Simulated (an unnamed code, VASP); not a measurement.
# Cu2O (Cuprite) in VASP and in the unnamed code

INCAR

```
SYSTEM = Cu2O
PREC = Accurate ; ENCUT = 500
EDIFF = 1E-7 ; ISMEAR = -1
SIGMA = 0.05 ; LREAL = .FALSE.
LASPH = .TRUE. ; NELM = 80
ALGO = Normal ; ISIF = 2
LWAVE = .FALSE. ; LCHARG = .FALSE.
LMAXMIX = 4 ; GGA = PE
NBANDS = 37
```

File KPOINTS:

```
regular mesh
0
G
  6 6 6
  0 0 0
```

Contents of POSCAR:

```
Cu2O
1.0
    4.2600000000      0.0000000000      0.0000000000
    0.0000000000      4.2600000000      0.0000000000
    0.0000000000      0.0000000000      4.2600000000
Cu O
4 2
Direct
    0.7500000000      0.2500000000      0.7500000000
    0.7500000000      0.7500000000      0.2500000000
    0.2500000000      0.7500000000      0.7500000000
    0.2500000000      0.2500000000      0.2500000000
    0.5000000000      0.5000000000      0.5000000000
    0.0000000000      0.0000000000      0.0000000000
```

The input KPOINTS_OPT:

```
path GXMGRX,MR
15
line-mode
reciprocal
 0.0000000000  0.0000000000  0.0000000000  G
 0.0000000000  0.5000000000  0.0000000000  X

 0.0000000000  0.5000000000  0.0000000000  X
 0.5000000000  0.5000000000  0.0000000000  M

 0.5000000000  0.5000000000  0.0000000000  M
 0.0000000000  0.0000000000  0.0000000000  G

 0.0000000000  0.0000000000  0.0000000000  G
 0.5000000000  0.5000000000  0.5000000000  R

 0.5000000000  0.5000000000  0.5000000000  R
 0.0000000000  0.5000000000  0.0000000000  X

 0.5000000000  0.5000000000  0.0000000000  M
 0.5000000000  0.5000000000  0.5000000000  R
```

File input.yaml:

```yaml
crystal:
  lattice:
    - [4.26, 0.0, 0.0]
    - [0.0, 4.26, 0.0]
    - [0.0, 0.0, 4.26]
  atoms:
    - { symbol: Cu, position: [0.75, 0.25, 0.75] }
    - { symbol: Cu, position: [0.75, 0.75, 0.25] }
    - { symbol: Cu, position: [0.25, 0.75, 0.75] }
    - { symbol: Cu, position: [0.25, 0.25, 0.25] }
    - { symbol: O, position: [0.5, 0.5, 0.5] }
    - { symbol: O, position: [0.0, 0.0, 0.0] }
hamiltonian:
  xc: pbe
  pseudopotentials: { kind: paw }
kpoints:
  mp_grid: { grid: [6, 6, 6] }
  band_path:
    path:
      - [[0.0, 0.0, 0.0], [0.0, 0.5, 0.0], [0.5, 0.5, 0.0], [0.0, 0.0, 0.0], [0.5, 0.5, 0.5], [0.0, 0.5, 0.0]]
      - [[0.5, 0.5, 0.0], [0.5, 0.5, 0.5]]
    npoints: 14
scf:
  occupations: { method: fermi_dirac, width: 0.05 }
  n_extra_bands: 15
output:
  forces: true
  stress: true
  eigenvalues: true
  fatbands: false
  write_density: true
  write_potential: true
  elf: true
  volumetric_format: npy
```

Alike in both runs: task band structure; functional PBE; k mesh 6 × 6 × 6; occupations fermi-dirac, width 0.05 eV; no spin polarisation.

|  | VASP | unnamed code |
| --- | --- | --- |
| version | VASP 6.6.1 | unnamed code |
| potentials or method | VASP PAW PBE potentials, release 64 (Cu, O) | unnamed-code PAW |
| plane-wave cutoff (eV) | 500 | 420 |
| valence electrons in the cell | 56 | 88 |

|  | VASP | unnamed code | unnamed code less VASP |
| --- | --- | --- | --- |
| gap on the k mesh at the Fermi level (eV) | 0.54 | 0.53 | -0.005 |
| least direct gap on the mesh (eV) | 0.54 | 0.53 | -0.005 |
| gap along the band path (eV) | 0.54 | 0.53 | -0.005 |
| pressure (GPa) | 3.9 | 3.2 | -0.70 |

The two sets of potentials don't hold the same shells in valence.

Caveats: the pressure holds a Pulay correction of +0.4 GPa for the finite cutoff (unnamed code).

Cost of the runs:

|  | VASP | unnamed code |
| --- | --- | --- |
| wall time | not given | 14 s |
| run on | 1 core | 2 threads |
| processor | Intel Xeon 6975P-C (Granite Rapids) | Intel Xeon at 2.5 GHz (Skylake/Cascade Lake) |
| launch command | `mpirun -np 1 vasp_std > vasp.out` | `dft run input.yaml --threads 2 --pin off --max-ram 5632MiB --backend cpu --events-out ev --progress --plain --runs-dir out` |

Each run was timed once on a shared host, so it is rough. A run may also have computed things that aren't shown. The unnamed code was a development build. These times show the scale of the cost.
